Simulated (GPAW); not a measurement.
# TiS2 (P-3m1) in GPAW: equation of state with LDA

Aim: the equation of state of TiS2 with LDA.

Program: GPAW 26.7.0. These are calculated values, not measurements. Logs are shortened: lines on timing, memory, paths and dates and some standing lists are left out, and cuts for length are marked. The log counts tension as positive stress, the text compression.

### 1 Starting point

It takes space group P-3m1 (No. 164, trigonal). The conventional cell has a = 3.412 Å, b = 3.412 Å, c = 5.695 Å, α = 90.00°, β = 90.00°, γ = 120.00°. Ti (site symmetry -3m) is surrounded by 6 S at 2.43 Å. S (site symmetry 3m) has 3 Ti at 2.43 Å as nearest neighbours.

### 2 Equation of state, LDA

run.py

```python
from ase import Atoms
from ase.eos import EquationOfState
from ase.io import Trajectory
from ase.units import GPa
from gpaw import GPAW, PW

atoms = Atoms(['Ti', 'S', 'S'],
              cell=[[3.412, 0.0, 0.0],
                    [-1.706, 2.9548786777, 0.0],
                    [0.0, 0.0, 5.695]],
              scaled_positions=[[0.0, 0.0, 0.0],
                                [0.6666666667, 0.3333333333, 0.75],
                                [0.3333333333, 0.6666666667, 0.25]],
              pbc=True)

traj = Trajectory('eos.traj', 'w')
volumes, energies = [], []
for x in [0.94, 0.96, 0.98, 1.0, 1.02, 1.04, 1.06]:
    a = atoms.copy()
    a.set_cell(atoms.cell * x**(1 / 3), scale_atoms=True)
    calc = GPAW(mode=PW(600),
                xc='LDA',
                kpts={'size': (7, 7, 4), 'gamma': True},
                occupations={'name': 'fermi-dirac', 'width': 0.05},
                nbands=24,
                convergence={'density': 1e-05, 'energy': 1e-05},
                maxiter=150,
                txt=f'eos-{x:.2f}.txt')
    a.calc = calc
    energies.append(a.get_potential_energy(force_consistent=True))
    volumes.append(a.get_volume())
    p = -a.get_stress()[:3].mean() / GPa
    calc.write(f'eos-{x:.2f}.gpw')
    traj.write(a)
    print(f'{x:.2f} {volumes[-1]:10.4f} A^3 {energies[-1]:14.6f} eV {p:9.3f} GPa', flush=True)

v0, e0, B = EquationOfState(volumes, energies, eos='birchmurnaghan').fit()
print(f'V0 = {v0:.4f} A^3, E0 = {e0:.6f} eV, B0 = {B / GPa:.2f} GPa')
```

Potentials or basis: the program's PAW data sets (release 1.2.1) made for this functional, pw.

Launch:

```console
$ OMP_NUM_THREADS=1 python run.py
```

The log of the run:

```text
__  _  _
 | _ |_)|_||  |
 |__||  | ||/\| - 26.7.0

Input parameters:
  mode=PW(ecut=600.0),
  convergence={'density': 1e-05, 'energy': 1e-05},
  kpts=MonkhorstPack(size=(7, 7, 4), gamma=True),
  maxiter=150,
  nbands=24,
  occupations=Occupations(name='fermi-dirac', width=0.05),
  xc=XC(name='LDA')

Diagonalizing LCAO Hamiltonian
Converting LCAO to pw mode

            S

         S

       Ti

Atoms  # Å, Bohr magnetons
|   | symbol |         x |        y |        z |    initial magnetic moments |
|---|--------|-----------|----------|----------|-----------------------------|
| 0 |     Ti |  0.000000 | 0.000000 | 0.000000 | ( 0.0000,  0.0000,  0.0000) |
| 1 |      S |  1.671174 | 0.964853 | 4.184057 | ( 0.0000,  0.0000,  0.0000) |
| 2 |      S | -0.000000 | 1.929705 | 1.394686 | ( 0.0000,  0.0000,  0.0000) |

Unit cell  # Å
| periodic |         x |        y |        z |  lengths |     angles |
|----------|-----------|----------|----------|----------|------------|
|      yes |  3.342348 | 0.000000 | 0.000000 | 3.342348 |  90.000000 |
|      yes | -1.671174 | 2.894558 | 0.000000 | 3.342348 |  90.000000 |
|      yes |  0.000000 | 0.000000 | 5.578743 | 5.578743 | 120.000000 |

Number of symmetries: 12
Symmetry operations  # r_c * U_cc + t_c -> r_c
|    | kind |            matrix            |
|----|------|------------------------------|
|  0 |  σ   |  1, 1, 0,  0,-1, 0,  0, 0, 1 |
|  1 |  S6  |  1, 1, 0, -1, 0, 0,  0, 0,-1 |
|  2 |  E   |  1, 0, 0,  0, 1, 0,  0, 0, 1 |
|  3 |  C2  |  1, 0, 0, -1,-1, 0,  0, 0,-1 |
|  4 |  C2  |  0, 1, 0,  1, 0, 0,  0, 0,-1 |
|  5 |  C3  |  0, 1, 0, -1,-1, 0,  0, 0, 1 |
|  6 |  S6  |  0,-1, 0,  1, 1, 0,  0, 0,-1 |
|  7 |  σ   |  0,-1, 0, -1, 0, 0,  0, 0, 1 |
|  8 |  σ   | -1, 0, 0,  1, 1, 0,  0, 0, 1 |
|  9 |  i   | -1, 0, 0,  0,-1, 0,  0, 0,-1 |
| 10 |  C3  | -1,-1, 0,  1, 0, 0,  0, 0, 1 |
| 11 |  C2  | -1,-1, 0,  0, 1, 0,  0, 0,-1 |

BZ-sampling:
  Number of BZ points: 196
  Number of IBZ points: 28

  Monkhorst-Pack size: [7, 7, 4]
  Monkhorst-Pack shift: [0.0, 0.0, 0.125]

K-points  # in reciprocal-cell coordinates
|     |                                coordinates |     weight |
|-----|--------------------------------------------|------------|
|   0 | (  0.00000000,   0.00000000,   0.00000000) | 0.00510204 |
|   1 | (  0.00000000,   0.00000000,   0.25000000) | 0.01020408 |
|   2 | (  0.00000000,   0.00000000,   0.50000000) | 0.00510204 |
|   3 | (  0.14285714,   0.00000000,  -0.25000000) | 0.03061224 |
|   4 | (  0.14285714,   0.00000000,   0.00000000) | 0.03061224 |
|   5 | (  0.14285714,   0.00000000,   0.25000000) | 0.03061224 |
|   6 | (  0.14285714,   0.00000000,   0.50000000) | 0.03061224 |
|   7 | (  0.28571429,  -0.14285714,   0.00000000) | 0.03061224 |
|   8 | (  0.28571429,  -0.14285714,   0.25000000) | 0.06122449 |
|   9 | (  0.28571429,  -0.14285714,   0.50000000) | 0.03061224 |
| ... |                                            |            |
|  27 | (  0.42857143,   0.42857143,   0.50000000) | 0.03061224 |

Plane wave coefficients: 1824
Cutoff: 600.0 eV

Spin-components: 1 (collinear spins)
Bands:           24
Projectors:      16
Spin-degeneracy: 2
Datatype:        complex128

Parallelization:
  kpt:    1
  domain: 1
  band:   1

Density:
  Valence electrons: 24.0
  Components: 1
  Grid points: [20 20 32]
  Charge: 0.0  # |e|

Potential:
  Grid points: [20 20 32]

species:
  Ti:
    name:    Titanium
    Z:       22.0
    valence: 12
    core:    10
    charge:  0.0  # [|e|]
    compensation charges:
      type: gauss
      rc: 0.38  # [Å]
      lmax: 2
    cutoffs:
      filter: 2.23  # [Å]
      core: 1.02  # [Å]
    projectors
    | kind |    occ | energy [eV] | rcut [Å] |
    |------|--------|-------------|----------|
    |   3s |  2.000 |     -62.257 |    1.270 |
    |   4s |  2.000 |      -4.593 |    1.270 |
    |   3p |  6.000 |     -38.791 |    1.058 |
    |   4p |  0.000 |      -1.536 |    1.058 |
    |   3d |  2.000 |      -4.463 |    1.058 |
    |    d |        |      22.748 |    1.058 |

    Using partial waves for Ti as LCAO basis

  S:
    name:    Sulfur
    Z:       16.0
    valence: 6
    core:    10
    charge:  0.0  # [|e|]
    compensation charges:
      type: gauss
      rc: 0.24  # [Å]
      lmax: 2
    cutoffs:
      filter: 1.77  # [Å]
      core: 1.66  # [Å]
    projectors
    | kind |    occ | energy [eV] | rcut [Å] |
    |------|--------|-------------|----------|
    |   3s |  2.000 |     -17.278 |    0.974 |
    |   3p |  4.000 |      -7.106 |    0.979 |
    |    s |        |       9.933 |    0.974 |
    |    p |        |      20.105 |    0.979 |
    |    d |        |       0.000 |    0.900 |

    Using partial waves for S as LCAO basis

Reference energy: -44823.116946  # eV

eigensolver:
  PPCG
  Converge bands: occupied
  niter=2

density mixing:
  MSR1-Mixer
  Pratt-step length: 0.05
  Maximum mixing coefficient: 0.75
  Old densities: 10
  SVD Regularization: 0.005
  Good broyden scale: 1.0
  Trust region scale: 1.0
  Backstep threshold: 4.0
  History deletion threshold: 6.0
  Fourier metric: weight=20.0, sigma=0.015

occupation numbers:
  Fermi-Dirac:
    width: 0.0500  # eV

poisson solver:
  ecut: 4800.0  # eV

xc functional:
  name: None

convergence criteria:
[... 6 lines left out ...]
|iter     | |      energy | eigst |  dens |
|---------|-|-------------|-------|-------|
|iter:   1| |  -21.631521 | +0.18 |       |
|iter:   2| |  -21.433948 | -2.04 | -1.07 |
|iter:   3| |  -20.908541 | -1.52 | -1.13 |
|iter:   4| |  -20.902203 | -2.95 | -1.59 |
|iter:   5| |  -20.920896 | -3.07 | -1.85 |
|iter:   6| |  -20.899446 | -3.52 | -1.81 |
|iter:   7| |  -20.898976 | -4.63 | -2.61 |
|iter:   8| |  -20.898982 | -6.14 | -3.49 |
|iter:   9| |  -20.898982c| -7.43c| -4.20 |
|iter:  10| |  -20.898983c| -7.97c| -4.88 |
|iter:  11| |  -20.898983c| -8.53c| -5.66c|

Converged in 11 steps
Energy contributions relative to reference atoms: (reference = -44823.116946)

Energy contributions:
  Kinetic:          23.097766
  Coulomb:         -24.270930
  Zero:              0.202140
  External:          0.000000
  Xc:              -19.923749
  Entropy:          -0.008421
  Spinorbit:         0.000000
  ----------------------------
  Free energy:     -20.903193
  Extrapolated:    -20.898983

dipole moment: (-5.361203, -9.285876, -17.896864)  # |e|*Ang

Fermi level: 6.340
Eigenvalues  # (at kpt = [0.000, 0.000, 0.000])
| band index |      eig [eV] | occ [0-2] |
|------------|---------------|-----------|
|          0 |       -50.495 |     2.000 |
|          1 |       -27.082 |     2.000 |
|          2 |       -27.021 |     2.000 |
|          3 |       -27.021 |     2.000 |
|          4 |        -7.727 |     2.000 |
|          5 |        -5.809 |     2.000 |
[... 9 lines left out ...]
|         15 |        10.068 |     0.000 |
|         16 |        10.068 |     0.000 |
|        ... |               |           |
|         23 |        19.031 |     0.000 |

No gap
No difference between direct/indirect transitions

Stress tensor  # eV/Ang^3
|        x |        y |         z |
|----------|----------|-----------|
| 0.004637 | 0.000000 |  0.000000 |
| 0.000000 | 0.004637 |  0.000000 |
| 0.000000 | 0.000000 | -0.006195 |

# Writing to eos-0.94.gpw (mode='')
```

Run time: 2 min. Hardware: 1 thread of Arm Neoverse V2, shared host; peak memory 0.28 GiB.

What came out:

```
Equilibrium volume                        : 18.02 Å³/atom (rough: see the caveat)
Bulk modulus at fixed shape and positions : 111 GPa (rough)
```

Energy against volume, from the lowest point:
| volume (Å³/atom) | energy (meV/atom) |
| --- | --- |
| 17.991 | 0.00 |
| 18.374 | 2.30 |
| 18.756 | 9.65 |
| 19.139 | 21.60 |
| 19.522 | 37.72 |
| 19.905 | 57.49 |
| 20.287 | 80.62 |

Caveat: the minimum lies near or beyond the end of the volumes run; the cell was scaled at fixed shape and fractional positions, which overstates the stiffness of a crystal with free parameters, most of all of layers and chains.
